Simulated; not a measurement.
Runs of the program on Ti2Te2P. It takes space group R-3m (No. 166, trigonal). The conventional cell has a = 3.650 Å, b = 3.650 Å, c = 29.833 Å, α = 90.00°, β = 90.00°, γ = 120.00°. Te (site symmetry 3m) is surrounded by 3 Ti at 2.78 Å. Ti (site symmetry 3m) has 3 P at 2.49 Å and 3 Te at 2.78 Å as nearest neighbours. Around P (site symmetry -3m) lie 6 Ti at 2.49 Å. The cell is a database's computed one.

```tsv
task	level	U	cell	hubbard projectors	double counting	points for each segment of the path	gap on the mesh (eV)	pressure (GPa)	largest force (eV/Å)
single point	PBEsol+U	Ti d U = 4 eV	as given	ortho-atomic (the default)	fll (the default)	-	none	-0.1	0.12
band structure	PBEsol	-	as given	-	-	14	none	-3.1	0.19
single point	PBE	-	as given	-	-	-	none	0.4	0.19
relaxation of cell and atoms	PBE	-	relaxed	-	-	-	none	0.0	-
single point	PBEsol+U	Ti d U = 8 eV	as given	ortho-atomic (the default)	fll (the default)	-	none	(c)	(d)
single point	PBEsol+U	Ti d U = 5 eV	as given	ortho-atomic (the default)	fll (the default)	-	none	0.8	0.21
single point	PBEsol+U	Ti d U = 2 eV	as given	ortho-atomic (the default)	fll (the default)	-	none	-1.7	0.05
single point	PBEsol+U	Ti d U = 3 eV	as given	ortho-atomic (the default)	fll (the default)	-	none	(b)	(a)
```

Alike in all rows: potentials or basis built-in PAW; no spin polarisation; k mesh 6 × 6 × 6; cutoff (eV) 420; smearing fermi-dirac 0.05 eV.

**Question.** Estimate the missing entries.

**Answer.** (a) 0.03; (b) -0.9; (c) 10.6; (d) 1.30.

Caveats: the PAW data sets come from PBE, with cores solved anew for the run's functional, which leaves a small shift of forces and pressure (some runs); U without spin polarisation on a metal has little footing (some runs); the U is typed as a test and isn't derived for this compound (some runs); spin-orbit coupling is left out, which moves the levels of the heavy elements (some runs); the plane-wave basis is chosen anew once the cell has moved, so the energies of steps on either side of that aren't comparable (some runs); forces of over 1 eV/Å show positions far from the minimum, so gaps and moduli don't describe the material at rest (some runs).

A k mesh can miss the band edges, and the runs leave out spin-orbit coupling on Te.

A gap of «none» marks a metal or a gap under the smearing width.

Wall times with 5 atoms in the input: PBE single point, 6.8 s; PBEsol+U single point (5 runs), 8.7 to 14 s each; PBEsol band structure, 16 s; PBE cell relaxation, 36 s. They ran on 2 threads of Arm Neoverse V1. Launch command: `dft run input.yaml --threads 2 --pin off --max-ram 5632MiB --backend cpu --events-out ev --progress --plain --runs-dir out`. This isn't a like-for-like benchmark. The hosts were shared, so the times are rough. The program was a development build.
